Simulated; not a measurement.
Runs of the program on SiC (Moissanite 3C). Symmetry: F-43m, No. 216, cubic system. Conventional cell: a = 4.358 Å, b = 4.358 Å, c = 4.358 Å, α = 90.00°, β = 90.00°, γ = 90.00°. Si (site symmetry -43m) has 4 C at 1.89 Å as nearest neighbours. C (site symmetry -43m) is surrounded by 4 Si at 1.89 Å.

| task | level | potentials or basis | cell | k mesh | cutoff (eV) | smearing | basis error allowed | mesh quality | gap on the mesh (eV) | pressure (GPa) | relaxed volume (Å³/atom) |
| --- | --- | --- | --- | --- | --- | --- | --- | --- | --- | --- | --- |
| relaxation of cell and atoms | BLYP | all-electron LAPW, scalar-relativistic | relaxed | 10 × 10 × 10 | - | fermi-dirac 0.05 eV | 0.001 eV/atom | not flagged | 1.73 | 0.0 | 10.74 |
| single point | HSE06 | all-electron PAW datasets made for the crystal | as given | 8 × 8 × 8 | 430 | fermi-dirac 0.05 eV | - | not flagged | 2.23 | - | - |
| band structure | PBEsol | all-electron LAPW, non-relativistic | as given | 10 × 10 × 10 | 349 | fermi-dirac 0.05 eV | 0.001 eV/atom | not flagged | 1.24 | -0.1 | - |
| relaxation of cell and atoms | RPBE+D3(BJ) | all-electron LAPW, scalar-relativistic | relaxed | 10 × 10 × 10 | - | fermi-dirac 0.05 eV | 0.001 eV/atom | not flagged | 1.30 | 0.0 | 9.62 |
| relaxation of cell and atoms | revPBE+D4 | all-electron LAPW, scalar-relativistic | relaxed | 10 × 10 × 10 | - | fermi-dirac 0.05 eV | 0.001 eV/atom | not flagged | 1.35 | 0.0 | 10.19 |
| single point | PBE | all-electron LAPW, scalar-relativistic | as given | 7 × 7 × 7 | 301 | fermi-dirac 0.04 eV | 0.003 eV/atom | not flagged | (b) | 3.3 | - |
| relaxation of cell and atoms | revPBE+D3(BJ) | all-electron LAPW, scalar-relativistic | relaxed | 10 × 10 × 10 | - | fermi-dirac 0.05 eV | 0.001 eV/atom | not flagged | 1.35 | 0.0 | 10.17 |
| single point | PBE | all-electron LAPW, scalar-relativistic | as given | 4 × 4 × 4 | 318 | fermi-dirac 0.06 eV | 0.002 eV/atom | coarse | 1.31 | 3.7 | - |
| single point | PBEsol | all-electron PAW datasets made for the crystal | as given | 8 × 8 × 8 | 340 | fermi-dirac 0.05 eV | - | not flagged | 1.24 | -0.2 | - |
| relaxation of cell and atoms | PBEsol | all-electron LAPW, scalar-relativistic | relaxed | 10 × 10 × 10 | - | fermi-dirac 0.05 eV | 0.001 eV/atom | not flagged | 1.24 | 0.0 | (a) |
| band structure | revPBE | all-electron LAPW, scalar-relativistic | as given | 10 × 10 × 10 | 348 | fermi-dirac 0.05 eV | 0.001 eV/atom | not flagged | 1.36 | 5.7 | - |

Alike in all rows: no spin polarisation.

Problem. Estimate the missing entries.

Solution. (a) 10.34; (b) 1.60.

Caveats: some runs use coarse meshes; an odd mesh through Γ misses points on the zone boundary, where band edges often lie (some runs).

Not every run made on this cell is shown here.

Cost: 11 timed runs behind this (inputs of 2 atoms) needed 1.8 s to 6.3 min of wall time each (median 19 s), on 1 to 2 threads of various AMD EPYC, Arm Neoverse and Intel Xeon processors. Of these: PBE single point (2 runs), 1.8 to 5.4 s each on one thread; revPBE band structure, 14 s on one thread; revPBE+D4 cell relaxation, 19 s on one thread; PBEsol band structure, 22 s on one thread; RPBE+D3(BJ) cell relaxation, 22 s on one thread; HSE06 single point, 6.3 min on one thread. Launch command of the longest: `dft run input.yaml --threads 1 --pin off --max-ram 3072MiB --backend cpu --events-out ev --progress --plain --runs-dir out`. This isn't a like-for-like benchmark. The hosts were shared, so the times are rough. The program was a development build.
